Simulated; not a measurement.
# LaZn, one cell by several methods

```
La Zn
1.0
     3.60000    0.00000    0.00000
     0.00000    3.60000    0.00000
     0.00000    0.00000    3.75000
La Zn
1 1
Direct
  0.50000 0.50000 0.50000
  0.00000 0.00000 0.00000
```

Atoms are numbered in the order listed.

The cell is COD entry 9008827, as deposited and not checked against the literature; nothing was relaxed. The listed cell was then made from it by scaling, straining or moving an atom.

Spin–orbit coupling is left out, though it moves levels of the heavy atoms by tenths of an eV or more.

Levels of theory: DFT, PBE, PAW with the program's default frozen-core files, scalar-relativistic; DFT, PBE, all-electron PAW with datasets made for the crystal, scalar-relativistic; DFT, PBE, all-electron LAPW, scalar-relativistic.

For PAW: a Γ-centred 9×9×9 k mesh, Fermi–Dirac smearing of 0.05 eV, cutoff 420 eV, no spin polarisation. The crystal-made all-electron datasets (AE datasets) take a cutoff of 260 eV at this cell. LAPW targets a basis error of 1 meV/atom. The runs share mesh, smearing and spin set-up. Plane-wave (PAW) pressures include the program's estimate of the Pulay term.

Stress and pressure are positive in compression.

The change that made this cell: x and y strained by -4 %, z held.

No spin–orbit coupling: at heavy atoms the gradients can be off by tens of per cent for that reason.

In a metal, gradients converge slowly with the k mesh: the values move by tens of per cent from one mesh to another, at times in sign, so only the comparison on one mesh counts.

```tsv
quantity	PAW	AE datasets	LAPW
pressure (GPa)	5.27	5.30	5.30
stress xx (GPa)	5.59	5.62	5.62
stress zz (GPa)	4.63	4.65	4.65
field gradient Vzz at La1 (10²¹ V/m²)	-2.64	-2.63	–
```

Run times: 3 timed runs behind this (inputs of 2 atoms) took 6.3 to 21 s of wall time each, on one thread of Arm Neoverse V1. Launch command: `dft run input.yaml --threads 1 --pin off --max-ram 2048MiB --backend cpu --events-out ev --progress --plain --runs-dir out`. The hosts were shared, so the times are rough. The program was a development build.
